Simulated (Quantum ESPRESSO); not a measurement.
Crystal: TlBr.

```
Tl Br
1.0
     3.98000    0.00000    0.00000
     0.00000    3.98000    0.00000
     0.00000    0.00000    3.98000
Tl Br
1 1
Direct
  0.00000 0.00000 0.00000
  0.50000 0.50000 0.50000
```

| Item | Value |
| --- | --- |
| Program | Quantum ESPRESSO 7.5 |
| Task | single point |
| Functional | PBE |
| Potentials or basis | SSSP 1.3 efficiency PBE |
| Cutoff | 748 eV |
| Density cutoff | 5987 eV |
| k mesh | 7 × 7 × 7 |
| Occupations | fermi-dirac, width 0.05 eV |
| Spin | no spin polarisation |

On this cell: pressure 1.0 GPa; largest force zero by symmetry; band gap on the k mesh 2.30 eV, direct.

The same run follows on a disturbed copy (atoms moved at random, drawn with an rms of 0.05 Å):

```
Tl Br
1.0
     3.98000    0.00000    0.00000
     0.00000    3.98000    0.00000
     0.00000    0.00000    3.98000
Tl Br
1 1
Direct
  0.98422 0.00004 0.01290
  0.49228 0.49169 0.49911
```

Q: What changes?

A: The energy moves by +0.4 meV/atom; pressure 1.0 GPa; largest force 0.022 eV/Å; band gap on the k mesh 2.30 eV, direct.

Forces on the atoms (eV/Å):
```
Tl   0.010 -0.010 -0.017
Br  -0.010  0.010  0.017
```

Caveats: spin-orbit coupling is left out, which as a rule narrows the gap of such compounds by several tenths of an eV; an odd mesh through Γ misses points on the zone boundary, where band edges often lie.

Of two timed runs behind this (PBE single point; inputs of 2 atoms), the shorter needed 33 s of wall time and the longer 2.2 min, on one thread of Arm Neoverse V1. Launch command of the longer: `OMP_NUM_THREADS=1 pw.x -in pw.in > pw.out`. The hosts were shared, so the times are rough.
